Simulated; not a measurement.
Input, command and steps of a relaxation.

```yaml
crystal:
  lattice:
    - [-8.4125513181, 0.0, -6.9050500627]
    - [4.2062756591, 7.2854831521, -6.9050500627]
    - [4.2062756591, -7.2854831521, -6.9050500627]
  atoms:
    - { symbol: Sn, position: [0.5007737438, 0.3341070771, 0.6674404105] }
    - { symbol: In, position: [0.1670229865, 1.0003563198, 0.3336896532] }
    - { symbol: In, position: [0.3317211762, 0.1660422121, 1.0014825015] }
    - { symbol: In, position: [0.8348158348, 0.1650545095, 0.4993755454] }
    - { symbol: In, position: [0.3327088787, 0.6681491682, 0.4983878429] }
    - { symbol: In, position: [0.9999221422, 0.3333334269, 0.1665578951] }
    - { symbol: In, position: [0.6678076932, 0.9980169664, 0.8337811558] }
    - { symbol: In, position: [0.5000000936, 0.8332245618, 0.1665888089] }
    - { symbol: In, position: [0.164683633, 0.5004478225, 0.8344743599] }
    - { symbol: In, position: [0.9998912285, 0.8332554756, 0.6666667602] }
    - { symbol: In, position: [0.6671144892, 0.5011410266, 0.3313502997] }
    - { symbol: In, position: [0.8333645569, 0.6666978902, 1.0000312235] }
    - { symbol: In, position: [0.8345388101, 0.5009585744, 0.6668640351] }
    - { symbol: In, position: [0.5009097916, 0.1662159258, 0.3319444093] }
    - { symbol: In, position: [0.6676252411, 0.3335307017, 1.0012054768] }
    - { symbol: In, position: [0.1652777426, 0.3342431249, 0.4995492591] }
    - { symbol: In, position: [0.6666802723, 0.8331680876, 0.4997449767] }
    - { symbol: In, position: [0.3330783101, 0.5000136056, 0.1665014209] }
    - { symbol: In, position: [0.9998347542, 0.1664116434, 0.833346939] }
    - { symbol: In, position: [0.833518004, 0.9996586144, 0.1666244663] }
    - { symbol: In, position: [0.5001973684, 0.6678721435, 0.8342919077] }
    - { symbol: In, position: [0.3328825924, 0.9986110759, 0.6675764583] }
    - { symbol: In, position: [0.9999577996, 0.6668513373, 0.3329919477] }
    - { symbol: In, position: [0.1663252811, 0.833291133, 1.0001846706] }
    - { symbol: P, position: [0.3734102562, 0.2067435896, 0.5400769229] }
    - { symbol: P, position: [0.0418630341, 0.8751963675, 0.2085297008] }
    - { symbol: P, position: [0.2080958424, 0.0416169085, 0.8752183215] }
    - { symbol: P, position: [0.7085516548, 0.0414291757, 0.3749502418] }
    - { symbol: P, position: [0.2082835752, 0.5418849882, 0.374762509] }
    - { symbol: P, position: [0.8753066871, 0.2079580323, 0.0417704352] }
    - { symbol: P, position: [0.5419310924, 0.8751254718, 0.708053093] }
    - { symbol: P, position: [0.3746246989, 0.7084371018, 0.0419733538] }
    - { symbol: P, position: [0.0417921385, 0.3747197597, 0.708597759] }
    - { symbol: P, position: [0.8751037685, 0.7086400204, 0.5412913656] }
    - { symbol: P, position: [0.5413864264, 0.3752644257, 0.2084588051] }
    - { symbol: P, position: [0.7079996492, 0.5413329826, 0.8746663159] }
    - { symbol: P, position: [0.7118605547, 0.375384257, 0.5390209036] }
    - { symbol: P, position: [0.3752167438, 0.0410484053, 0.2086330535] }
    - { symbol: P, position: [0.5420509236, 0.2056875702, 0.8785272214] }
    - { symbol: P, position: [0.0419663868, 0.2085500771, 0.3743817386] }
    - { symbol: P, position: [0.5416914623, 0.7082856855, 0.3748457124] }
    - { symbol: P, position: [0.2081790457, 0.3750247956, 0.0416190188] }
    - { symbol: P, position: [0.8749523521, 0.0415123791, 0.708358129] }
    - { symbol: P, position: [0.7082507691, 0.8744102197, 0.0423429854] }
    - { symbol: P, position: [0.3723542369, 0.5451938881, 0.7087175903] }
    - { symbol: P, position: [0.207715072, 0.8752997201, 0.5418834104] }
    - { symbol: P, position: [0.8756763187, 0.5415841024, 0.207743553] }
    - { symbol: P, position: [0.0410768863, 0.7090096521, 0.8749174358] }
  host:
    lattice:
      - [4.2062756591, 0.0, 0.0]
      - [-2.1031378295, 3.6427415761, 0.0]
      - [0.0, 0.0, 6.9050500627]
    atoms:
      - { symbol: In, position: [0.6666666667, 0.3333333333, 0.5001684392] }
      - { symbol: In, position: [0.3333333333, 0.6666666667, 0.0001684392] }
      - { symbol: P, position: [0.6666666667, 0.3333333333, 0.8748325608] }
      - { symbol: P, position: [0.3333333333, 0.6666666667, 0.3748325608] }
total_charge: -1
basis:
  ecutwfc: 420
  xc_grid: 2
kpoints:
  mp_grid: { grid: [2, 2, 2], shift: [0.5, 0.5, 0.5] }
hamiltonian:
  xc: pbe
scf:
  occupations: { method: gaussian, width: 0.01 }
output:
  forces: true
  stress: false
  eigenvalues: true
  charged_corrections:
    defect_position: [0.49994385, 0.33327719, 0.66661052]
    epsilon: [[13.8952, 0.0, 0.0], [0.0, 13.8952, 0.0], [0.0, 0.0, 14.9082]]
  write_density: true
  write_potential: true
  elf: true
  volumetric_format: npy
relax:
  adjacent_minimum: "off"
  f_tol: 0.025
  max_steps: 45
```

```bash
dft run input.yaml --threads 4 --pin off --max-ram 6144MiB --backend cpu --events-out ev --progress --plain --runs-dir out
```

All numbers below come from DFT PBE, scalar-relativistic, plane waves, PAW.

The cell holds a point defect: Sn on a In site (b), charge −1.

Of 6 frames 4 are shown, positions in Å and forces in eV/Å; the SCF threshold varies from step to step. The mark taken_back stands on steps that the optimiser undid.

```xyz
48
Lattice="-8.4126 0.0000 -6.9051 4.2063 7.2855 -6.9051 4.2063 -7.2855 -6.9051" Properties=species:S:1:pos:R:3:forces:R:3 pbc="T T T" step=1 free_energy_over_end_meV_per_atom=2.28
Sn    0.0000   -2.4285  -10.3736    0.0000    0.0000    0.0488
In    4.2063    4.8570  -10.3650    0.0000    0.0000   -0.0744
In    2.1203   -6.0866  -10.3524   -0.1173   -0.0070   -0.0396
In   -4.2282   -2.4357  -10.3524    0.0526    0.1051   -0.0396
In    2.1078    1.2368  -10.3524    0.0647   -0.0981   -0.0396
In   -6.3092    1.2150  -10.3563    0.0104   -0.0478   -0.0008
In    2.0871    1.1965  -17.2599    0.1095    0.0387   -0.0255
In   -0.0008    4.8568  -10.3563    0.0362    0.0329   -0.0008
In    4.2296   -2.4335  -10.3549   -0.0882    0.0755   -0.0255
In   -2.1025    1.2137  -17.2613   -0.0466    0.0149   -0.0008
In   -2.1104    1.2370  -10.3549   -0.0212   -0.1142   -0.0255
In    0.0000   -2.4285  -17.2633    0.0000    0.0000   -0.0036
In   -2.1084   -1.2087  -13.8264   -0.0702    0.0273    0.1050
In   -2.1185   -1.2074   -6.8986    0.1079   -0.0580   -0.0061
In   -0.0022   -4.8643  -13.8264    0.0115   -0.0745    0.1050
In    2.1168   -1.2043   -6.8986   -0.1042   -0.0645   -0.0061
In   -0.0019    2.4291  -13.8073    0.0145    0.0007   -0.0489
In    0.0015    2.4298   -6.9022   -0.0067   -0.0129   -0.0489
In   -4.2059   -4.8589  -13.8073   -0.0079    0.0122   -0.0489
In   -2.1063    6.0691  -13.8087    0.0174    0.0001   -0.0221
In    2.1106   -1.2124  -13.8264    0.0587    0.0472    0.1050
In    4.2081    2.4117  -13.8037   -0.0038    0.1225   -0.0061
In   -4.2066    2.4323  -13.8087   -0.0086   -0.0151   -0.0221
In    6.3129   -1.2159  -13.8087   -0.0088    0.0150   -0.0221
P     0.0000   -2.4285   -7.7352    0.0000    0.0000    0.3197
P     4.2063    4.8570   -7.7722    0.0000    0.0000    0.0359
P     2.1058   -6.0732   -7.7677    0.0269   -0.0003    0.0449
P    -4.2093   -2.4299   -7.7677   -0.0137   -0.0231    0.0449
P     2.1035    1.2176   -7.7677   -0.0132    0.0235    0.0449
P    -6.3131    1.2108   -7.7684   -0.0433    0.0244    0.0068
P     2.1003    1.2172  -14.6740   -0.0424    0.0076   -0.0055
P     0.0049    4.8555   -7.7684    0.0005   -0.0497    0.0068
P     4.2052   -2.4325   -7.7689    0.0147   -0.0405   -0.0055
P    -2.1043    1.2192  -14.6735    0.0427    0.0253    0.0068
P    -2.0991    1.2153   -7.7689    0.0278    0.0330   -0.0055
P     0.0000   -2.4285  -14.6663    0.0000    0.0000   -0.0065
P    -2.1423   -1.1922  -11.2294   -0.2852    0.1583   -0.1608
P    -2.1063   -1.2209   -4.3150   -0.0316   -0.0001    0.0556
P     0.0005   -4.9020  -11.2294    0.0055   -0.3261   -0.1608
P     2.0989   -1.2082   -4.3150    0.0157    0.0274    0.0556
P    -0.0011    2.4293  -11.2195   -0.0151    0.0111   -0.0143
P     0.0012    2.4290   -4.3144    0.0172    0.0075   -0.0143
P    -4.2064   -4.8583  -11.2195   -0.0021   -0.0186   -0.0143
P    -2.1021    6.0620  -11.2207   -0.0213   -0.0391    0.0047
P     2.1418   -1.1913  -11.2294    0.2797    0.1678   -0.1608
P     4.2136    2.4291  -11.2200    0.0159   -0.0273    0.0556
P    -4.2148    2.4322  -11.2207   -0.0232    0.0380    0.0047
P     6.3169   -1.2087  -11.2207    0.0446    0.0011    0.0047
48
Lattice="-8.4126 0.0000 -6.9051 4.2063 7.2855 -6.9051 4.2063 -7.2855 -6.9051" Properties=species:S:1:pos:R:3:forces:R:3 pbc="T T T" step=3 free_energy_over_end_meV_per_atom=1.25 taken_back
Sn    0.0000   -2.4285  -10.3814    0.0000    0.0000    0.0908
In    4.2063    4.8570  -10.3701    0.0000    0.0000    0.1407
In    2.0857   -6.1009  -10.3564    0.0923   -0.0199    0.1010
In   -4.2232   -2.3986  -10.3564   -0.0634   -0.0700    0.1010
In    2.1375    1.2140  -10.3564   -0.0289    0.0899    0.1010
In   -6.3371    1.2338  -10.3591    0.0231    0.0245    0.0403
In    2.1231    1.1743  -17.3154   -0.1031   -0.0627    0.0690
In   -0.0031    4.8233  -10.3591   -0.0328    0.0077    0.0403
In    4.2310   -2.3912  -10.4104    0.1059   -0.0579    0.0690
In   -2.0724    1.2284  -17.2642    0.0097   -0.0323    0.0403
In   -2.1477    1.2170  -10.4104   -0.0028    0.1207    0.0690
In    0.0000   -2.4285  -17.2171    0.0000    0.0000    0.1044
In   -2.1635   -1.1921  -13.8375    0.0716   -0.0403   -0.1836
In   -2.0853   -1.2148   -6.8291   -0.1541    0.0886   -0.0543
In    0.0110   -4.9203  -13.8375   -0.0009    0.0821   -0.1836
In    2.0938   -1.2294   -6.8291    0.1538    0.0892   -0.0543
In    0.0245    2.4329  -13.8131   -0.0246    0.0006   -0.0535
In   -0.0084    2.4051   -6.9080    0.0129    0.0210   -0.0535
In   -4.2223   -4.8380  -13.8131    0.0117   -0.0216   -0.0535
In   -2.0997    6.0648  -13.8032   -0.0181   -0.0142   -0.0266
In    2.1525   -1.1730  -13.8375   -0.0706   -0.0418   -0.1836
In    4.1978    2.4442  -13.7342    0.0003   -0.1778   -0.0543
In   -4.2136    2.4287  -13.8032   -0.0033    0.0228   -0.0266
In    6.3132   -1.2081  -13.8032    0.0214   -0.0085   -0.0266
P     0.0000   -2.4285   -7.5523    0.0000    0.0000   -0.3842
P     4.2063    4.8570   -7.7653    0.0000    0.0000   -0.0421
P     2.0773   -6.0633   -7.7623    0.0327    0.0392    0.0266
P    -4.1865   -2.4101   -7.7623    0.0176   -0.0480    0.0266
P     2.1092    1.1879   -7.7623   -0.0503    0.0088    0.0266
P    -6.3319    1.2090   -7.7803   -0.0339    0.0123    0.0460
P     2.1250    1.2383  -14.7242   -0.0082    0.0406    0.0582
P     0.0158    4.8401   -7.7803    0.0063   -0.0355    0.0460
P     4.1745   -2.4216   -7.8191   -0.0310   -0.0274    0.0582
P    -2.0964    1.2363  -14.6853    0.0276    0.0232    0.0460
P    -2.0932    1.1833   -7.8191    0.0392   -0.0132    0.0582
P     0.0000   -2.4285  -14.6261    0.0000    0.0000    0.0239
P    -2.2601   -1.1336  -11.3153    0.2017   -0.1206    0.1185
P    -2.1117   -1.2468   -4.2581   -0.0373    0.0767   -0.0581
P     0.0087   -5.0332  -11.3153    0.0036    0.2350    0.1185
P     2.0792   -1.1905   -4.2581    0.0851   -0.0060   -0.0581
P     0.0046    2.4001  -11.2228    0.0179   -0.0119   -0.0297
P    -0.0269    2.4387   -4.3178   -0.0193   -0.0096   -0.0297
P    -4.1840   -4.8388  -11.2228    0.0014    0.0215   -0.0297
P    -2.1165    6.0108  -11.2154    0.0664    0.0968   -0.0317
P     2.2514   -1.1186  -11.3153   -0.2053   -0.1144    0.1185
P     4.2388    2.4373  -11.1632   -0.0478   -0.0707   -0.0581
P    -4.2520    2.4703  -11.2154    0.0507   -0.1060   -0.0317
P     6.3685   -1.1956  -11.2154   -0.1171    0.0091   -0.0317
48
Lattice="-8.4126 0.0000 -6.9051 4.2063 7.2855 -6.9051 4.2063 -7.2855 -6.9051" Properties=species:S:1:pos:R:3:forces:R:3 pbc="T T T" step=4 free_energy_over_end_meV_per_atom=0.02
Sn    0.0000   -2.4285  -10.3664    0.0000    0.0000   -0.0244
In    4.2063    4.8570  -10.3702    0.0000    0.0000    0.0022
In    2.0978   -6.0926  -10.3488   -0.0070   -0.0154    0.0001
In   -4.2221   -2.4132  -10.3488   -0.0098    0.0138    0.0001
In    2.1243    1.2203  -10.3488    0.0168    0.0016    0.0001
In   -6.3267    1.2280  -10.3561    0.0116   -0.0064    0.0068
In    2.1105    1.1832  -17.2956   -0.0005   -0.0113    0.0035
In   -0.0033    4.8352  -10.3561   -0.0003    0.0133    0.0068
In    4.2295   -2.4067  -10.3905    0.0100    0.0052    0.0035
In   -2.0826    1.2223  -17.2611   -0.0113   -0.0069    0.0068
In   -2.1336    1.2234  -10.3905   -0.0095    0.0061    0.0035
In    0.0000   -2.4285  -17.2332    0.0000    0.0000    0.0086
In   -2.1461   -1.2003  -13.8350    0.0147   -0.0055   -0.0256
In   -2.0973   -1.2113   -6.8554   -0.0139    0.0100   -0.0052
In    0.0094   -4.9012  -13.8350   -0.0026    0.0155   -0.0256
In    2.1028   -1.2207   -6.8554    0.0156    0.0070   -0.0052
In    0.0141    2.4296  -13.8106   -0.0045    0.0001   -0.0234
In   -0.0061    2.4157   -6.9056    0.0023    0.0038   -0.0234
In   -4.2143   -4.8453  -13.8106    0.0021   -0.0039   -0.0234
In   -2.1021    6.0643  -13.8081    0.0010    0.0054   -0.0062
In    2.1367   -1.1840  -13.8350   -0.0121   -0.0100   -0.0256
In    4.2008    2.4321  -13.7605   -0.0017   -0.0170   -0.0052
In   -4.2128    2.4311  -13.8081    0.0042   -0.0036   -0.0062
In    6.3149   -1.2099  -13.8081   -0.0052   -0.0018   -0.0062
P     0.0000   -2.4285   -7.6218    0.0000    0.0000    0.0033
P     4.2063    4.8570   -7.7696    0.0000    0.0000   -0.0236
P     2.0904   -6.0638   -7.7602    0.0047   -0.0002    0.0021
P    -4.1934   -2.4212   -7.7602   -0.0025   -0.0040    0.0021
P     2.1030    1.1995   -7.7602   -0.0022    0.0042    0.0021
P    -6.3263    1.2111   -7.7736   -0.0014   -0.0062   -0.0021
P     2.1140    1.2338  -14.7054    0.0004    0.0013   -0.0058
P     0.0112    4.8440   -7.7736    0.0060    0.0019   -0.0021
P     4.1839   -2.4289   -7.8004   -0.0013   -0.0003   -0.0058
P    -2.0975    1.2304  -14.6787   -0.0047    0.0043   -0.0021
P    -2.0916    1.1950   -7.8004    0.0009   -0.0010   -0.0058
P     0.0000   -2.4285  -14.6423    0.0000    0.0000    0.0171
P    -2.2187   -1.1548  -11.2869    0.0069   -0.0050    0.0221
P    -2.1136   -1.2336   -4.2796    0.0051    0.0137    0.0061
P     0.0063   -4.9868  -11.2869    0.0009    0.0085    0.0221
P     2.0916   -1.1955   -4.2796    0.0093   -0.0113    0.0061
P     0.0032    2.4105  -11.2249    0.0006   -0.0012    0.0207
P    -0.0172    2.4347   -4.3199   -0.0013    0.0001    0.0207
P    -4.1923   -4.8452  -11.2249    0.0007    0.0011    0.0207
P    -2.1092    6.0311  -11.2215   -0.0054    0.0099    0.0122
P     2.2124   -1.1439  -11.2869   -0.0078   -0.0035    0.0221
P     4.2283    2.4291  -11.1846   -0.0145   -0.0024    0.0061
P    -4.2380    2.4538  -11.2215    0.0113   -0.0003    0.0122
P     6.3472   -1.1994  -11.2215   -0.0059   -0.0097    0.0122
48
Lattice="-8.4126 0.0000 -6.9051 4.2063 7.2855 -6.9051 4.2063 -7.2855 -6.9051" Properties=species:S:1:pos:R:3:forces:R:3 pbc="T T T" step=6 free_energy_over_end_meV_per_atom=0.00
Sn    0.0000   -2.4285  -10.3674    0.0000    0.0000   -0.0139
In    4.2063    4.8570  -10.3756    0.0000    0.0000   -0.0018
In    2.0968   -6.0941  -10.3481   -0.0005    0.0009   -0.0004
In   -4.2229   -2.4116  -10.3481    0.0011    0.0000   -0.0004
In    2.1261    1.2202  -10.3481   -0.0005   -0.0009   -0.0004
In   -6.3225    1.2249  -10.3562   -0.0002    0.0000   -0.0016
In    2.1077    1.1831  -17.2948    0.0003    0.0007   -0.0027
In   -0.0027    4.8403  -10.3562    0.0001   -0.0002   -0.0016
In    4.2310   -2.4090  -10.3898   -0.0007   -0.0001   -0.0027
In   -2.0873    1.2202  -17.2612    0.0001    0.0002   -0.0016
In   -2.1324    1.2259  -10.3898    0.0005   -0.0006   -0.0027
In    0.0000   -2.4285  -17.2270    0.0000    0.0000    0.0026
In   -2.1447   -1.1998  -13.8355   -0.0008    0.0005    0.0038
In   -2.0995   -1.2092   -6.8592   -0.0022    0.0016   -0.0006
In    0.0083   -4.9002  -13.8355    0.0000   -0.0010    0.0038
In    2.1057   -1.2199   -6.8592    0.0025    0.0011   -0.0006
In    0.0124    2.4294  -13.8121    0.0008   -0.0005    0.0022
In   -0.0054    2.4174   -6.9071   -0.0008   -0.0004    0.0022
In   -4.2132   -4.8467  -13.8121    0.0000    0.0009    0.0022
In   -2.1041    6.0639  -13.8076   -0.0016   -0.0011    0.0016
In    2.1365   -1.1855  -13.8355    0.0008    0.0005    0.0038
In    4.2001    2.4292  -13.7643   -0.0003   -0.0027   -0.0006
In   -4.2122    2.4330  -13.8076   -0.0002    0.0019    0.0016
In    6.3163   -1.2114  -13.8076    0.0017   -0.0008    0.0016
P     0.0000   -2.4285   -7.6231    0.0000    0.0000    0.0088
P     4.2063    4.8570   -7.7760    0.0000    0.0000    0.0024
P     2.0917   -6.0655   -7.7596   -0.0003    0.0010    0.0004
P    -4.1956   -2.4214   -7.7596    0.0010   -0.0003    0.0004
P     2.1039    1.2015   -7.7596   -0.0007   -0.0007    0.0004
P    -6.3255    1.2091   -7.7741   -0.0002    0.0010    0.0011
P     2.1121    1.2323  -14.7060   -0.0006    0.0007    0.0022
P     0.0125    4.8457   -7.7741   -0.0008   -0.0007    0.0011
P     4.1862   -2.4298   -7.8010   -0.0003   -0.0009    0.0022
P    -2.0996    1.2307  -14.6791    0.0010   -0.0004    0.0011
P    -2.0920    1.1975   -7.8010    0.0010    0.0002    0.0022
P     0.0000   -2.4285  -14.6365    0.0000    0.0000   -0.0044
P    -2.2176   -1.1539  -11.2839    0.0013   -0.0008    0.0001
P    -2.1126   -1.2310   -4.2824   -0.0001   -0.0017   -0.0002
P     0.0050   -4.9863  -11.2839    0.0000    0.0015    0.0001
P     2.0934   -1.1976   -4.2824   -0.0015    0.0009   -0.0002
P     0.0047    2.4131  -11.2224   -0.0008   -0.0007   -0.0016
P    -0.0157    2.4321   -4.3173   -0.0002    0.0011   -0.0016
P    -4.1953   -4.8452  -11.2224    0.0010   -0.0004   -0.0016
P    -2.1120    6.0324  -11.2192    0.0008   -0.0014   -0.0021
P     2.2126   -1.1453  -11.2839   -0.0013   -0.0007    0.0001
P     4.2256    2.4287  -11.1874    0.0015    0.0008   -0.0002
P    -4.2354    2.4556  -11.2192   -0.0016    0.0000   -0.0021
P     6.3475   -1.2025  -11.2192    0.0008    0.0014   -0.0021
```

The run took 4.9 min on 4 threads of Arm Neoverse V1, on a shared host, peak memory 3.4 GiB.